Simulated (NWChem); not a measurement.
# BeTe in NWChem: convergence with k mesh

Input of the first run (k mesh 1 × 1 × 1); the others differ in this setting and in those tied to it:

bete.nw

```
start bete
title "BeTe converge"
memory 1800 mb
geometry units angstrom nocenter noautosym noautoz print
  system crystal
    lattice_vectors
         0.0000000000    2.7700000000    2.7700000000
         2.7700000000    0.0000000000    2.7700000000
         2.7700000000    2.7700000000    0.0000000000
  end
  Te -0.2462490000 -0.2419330000 -0.2678750000
  Be  0.0049720000 -0.0133140000  0.0019370000
end
nwpw
  simulation_cell
    ngrid 32 32 32
  end
  xc pbe96
  cutoff 40.0
  ewald_ncut 8
  ewald_rcut 3.0
  pseudopotentials
    Be library TM
    Te library TM
  end
  monkhorst-pack 1 1 1
  smear 0.0018375 fermi orbitals 5
  scf pulay alpha 0.5 iterations 5 outer_iterations 1
  loop 10 10
  tolerances 1e-08 1e-08
end
set includestress .true.
task band gradient
```

Potentials or basis: NWChem's TM library (Troullier-Martins).

Launch:

```bash
$ nwchem bete.nw > bete.out
```

The cell isn't the ideal one: atoms moved at random.

Hardware: 1 thread of AMD EPYC 9R45 96-Core Processor (Zen 5) (shared host).

| k mesh | energy less the tightest run, at zero smearing (meV/atom) | pressure (GPa) | largest force (eV/Å) | gap on the mesh (eV) | SCF cycles | CPU time (s) | peak memory (GiB) |
| --- | --- | --- | --- | --- | --- | --- | --- |
| 1 × 1 × 1 | 7736.92 | 59.71 | 0.392 | 2.096 | 33 | 12 | 0.12 |
| 2 × 2 × 2 | 975.49 | 9.22 | 0.670 | 0.892 | 26 | 54 | 0.17 |
| 3 × 3 × 3 | 190.35 | 1.72 | 0.619 | 1.167 | 24 | 93 | 0.21 |
| 4 × 4 × 4 | 38.46 | 0.00 | 0.603 | 0.989 | 22 | 230 | 0.37 |
| 5 × 5 × 5 | 0.00 | -0.51 | 0.597 | 1.048 | 21 | 410 | 0.57 |
| 6 × 6 × 6 | crashed | - | - | - | - | - | - |

Not settled before the last step: the energy (to 1 meV/atom), the pressure (to 0.1 GPa), the largest force (to 0.005 eV/Å), the gap on the mesh (to 0.01 eV). Meshes of other sizes hit other points, so gaps and Fermi surfaces needn't settle smoothly. The tightest run that finished is the yardstick and may itself not be fully converged.

Caveat, for the tightest run too: potentials of this library can shift pressures by several GPa and gaps by up to half an eV, enough to turn an indirect gap into a direct one; spin-orbit coupling is left out, which moves the levels of the heavy elements; an odd mesh through Γ misses points on the zone boundary, where band edges often lie.
